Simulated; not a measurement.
Runs of the program on VSe2. The structure is trigonal, space group P-3m1 (No. 164). The conventional cell has a = 3.355 Å, b = 3.355 Å, c = 6.134 Å, α = 90.00°, β = 90.00°, γ = 120.00°. Around Se (site symmetry 3m) lie 3 V at 2.47 Å. V (site symmetry -3m) is surrounded by 6 Se at 2.47 Å.

| screening (1/Å) | gap on the mesh (eV) | pressure (GPa) | moment (μB) | largest force (eV/Å) |
| --- | --- | --- | --- | --- |
| 0.6 | none | 4.4 | 1.16 | (a) |
| 0.15 | none | 4.2 | 1.16 | 0.25 |
| 0.4 | none | 4.4 | 1.16 | (b) |
| 0.1 | none | 4.1 | 1.16 | 0.25 |
| 0.2 | none | 4.3 | 1.16 | 0.25 |

Alike in all rows: task single point; level HSE06 form with a typed share of exact exchange; potentials or basis built-in PAW; spin collinear, ferromagnetic start; cell as given; k mesh 5 × 5 × 3; cutoff (eV) 420; smearing fermi-dirac 0.05 eV; the mesh is coarse, so values aren't converged.

**Question.** Estimate the missing entries.

**Answer.** (a) 0.29; (b) 0.27.

Caveats: all runs use coarse meshes; the magnetic or orbital state may not be the lowest; the PAW data sets come from PBE, with cores solved anew for the run's functional, which leaves a small shift of forces and pressure; the thresholds are loose for stress.

A k mesh can miss the band edges, and the runs leave out spin-orbit coupling on Se.

A gap of «none» marks a metal or a gap under the smearing width.

Timing: 5 timed runs behind this (inputs of 3 atoms) took 33 to 46 s of wall time each (median 42 s), on 2 threads of Intel Xeon 6975P-C (Granite Rapids). Launch command: `dft run input.yaml --threads 2 --pin off --max-ram 5632MiB --backend cpu --events-out ev --progress --plain --runs-dir out`. The hosts were shared with other jobs. The program was a development build.
